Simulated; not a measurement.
Cr$_{2}$B, settings compared

Run with:

```bash
dft run input.yaml --threads 1 --pin off --max-ram 2560MiB --backend cpu --events-out ev --progress --plain --runs-dir out
```

The input file (plane waves):

```yaml
crystal:
  lattice:
    - [-2.61761558, 2.61761558, 2.17890624]
    - [2.61761558, -2.61761558, 2.17890624]
    - [2.61761558, 2.61761558, -2.17890624]
  atoms:
    - { symbol: Cr, position: [0.667, 0.167, 0.834] }
    - { symbol: Cr, position: [0.167, 0.333, 0.5] }
    - { symbol: Cr, position: [0.333, 0.833, 0.166] }
    - { symbol: Cr, position: [0.833, 0.667, 0.5] }
    - { symbol: B, position: [0.25, 0.25, 0.0] }
    - { symbol: B, position: [0.75, 0.75, 0.0] }
  symmetry: { tolerance: 0.0003 }
kpoints:
  mp_grid: { grid: [5, 5, 5], shift: [0, 0, 0] }
magnetization:
  spin_polarized: false
scf:
  occupations: { method: fermi_dirac }
hamiltonian:
  pseudopotentials: { kind: paw }
  xc: pbe
basis:
  ecutwfc: 420
output:
  forces: true
  stress: true
  eigenvalues: true
```

Origin of the cell: a database entry, scaled a little.

The smearing width isn't typed, so it takes its default of 0.1 eV.

Output of this run (shortened):

```
SCF iter   1: F=—  HF=-13825.022389 eV  Δρ=5.06e-3  dr2=9.27e-3
SCF iter   2: F=—  HF=-13825.021286 eV  Δρ=2.30e-3  dr2=1.57e-3
SCF iter   3: F=—  HF=-13825.021284 eV  Δρ=7.27e-4  dr2=2.11e-4
SCF iter   4: F=—  HF=-13825.021273 eV  Δρ=2.11e-4  dr2=2.01e-5
SCF iter   5: F=—  HF=-13825.021287 eV  Δρ=4.69e-5  dr2=9.12e-7
SCF iter   6: F=-13825.021287 eV  HF=-13825.021287 eV  Δρ=1.37e-5  dr2=7.38e-8
SCF 1 converged in 6 iterations: F = -13825.021287 eV  dr2 = 7.38e-8
SCF converged after 6 iterations
Free energy (F): -13825.021287 eV
Harris-Foulkes:  -13825.021287 eV  (|F-HF|=2.75e-8)
Internal energy: -13824.845094 eV  (E = F + TS)
E sigma→0 (E₀):  -13824.933190 eV
Entropy (-TS):   -0.176193 eV (-29.366 meV/atom)
Fermi energy:    17.328517 eV
--- Per-component energies (eV) ---
  E_band       = -628.085965
  E_kinetic    = 1463.758119
  E_local      = -5240.037212  (includes V_loc(G=0)·N_el)
  E_nonlocal   = 331.996795
  E_hartree    = 2281.662633
  E_xc         = -624.649258
  E_vxc        = -791.360412  (∫ρ·V_xc dr)
  E_paw        = -4932.692935  (= ΣΔE_a)
  E_vpaw       = -955.791191  (= ΣTr[D̂ρ^β])
  E_aug_tail   = 0.001536  (compensation charges beyond the density's cutoff)
  E_ewald      = -7104.884773
  E_smearing   = -0.176193  (= −TS)
  Σ components = -13825.021287   (vs F -13825.021287, Δ=0.00e0)
--- Forces (eV/Å), atoms counted from 1 ---
  atom   1  Cr    -0.002647    -0.002647     0.000000
  atom   2  Cr     0.002647    -0.002647    -0.000000
  atom   3  Cr     0.002647     0.002647     0.000000
  atom   4  Cr    -0.002647     0.002647     0.000000
  atom   5  B     -0.000000     0.000000     0.000000
  atom   6  B     -0.000000     0.000000     0.000000
  max |Σ_I F_I| component: 6.25e-17 eV/Å
--- Stress (GPa, compression-positive) ---
      -14.936746       0.000000      -0.000000
        0.000000     -14.936746      -0.000000
       -0.000000       0.000000     -14.700145
  P = ⅓ Tr σ = -14.8579 GPa (-148.579 kbar)
```

The same input was run again with these changes:

1. `hamiltonian.hubbard` default → { sites: [{ species: Cr, l: d, u_eff: 5.0 }], double_counting: fll }
2. `scf.initial_density.chi_scale` default → 0.0
3. `kpoints.mp_grid.grid` [5, 5, 5] → [4, 4, 4]
4. `total_charge` default → 6; `scf.max_iter` default → 60

```tsv
run	end	SCF iterations	P (GPa)	max force component (eV/Å)	moment (μB)	ΔE(σ→0) (meV/atom)
base	converged	6	-14.86	0.003	–	0
1	converged	13	-8.23	0.139	–	–
2	converged	8	-14.86	0.003	–	0.00
3	converged	6	-14.81	0.083	–	0.22
4	converged	9	–	0.343	–	–
```

Energies are compared only where functional, datasets, charge and starting cell are the same.

Not properties of the system: run 4 (a charge that the system can't hold).

Caveats of the base run: no spin polarisation, so a magnetic state may lie lower; the k mesh is coarse if the cell is a metal.

Run 4: charged cell with a uniform background, whose pressure depends on convention.

The base run ran for 2.2 s on 1 thread of Arm Neoverse V2, on a shared host, peak memory 0.33 GiB, from the program's own first density.
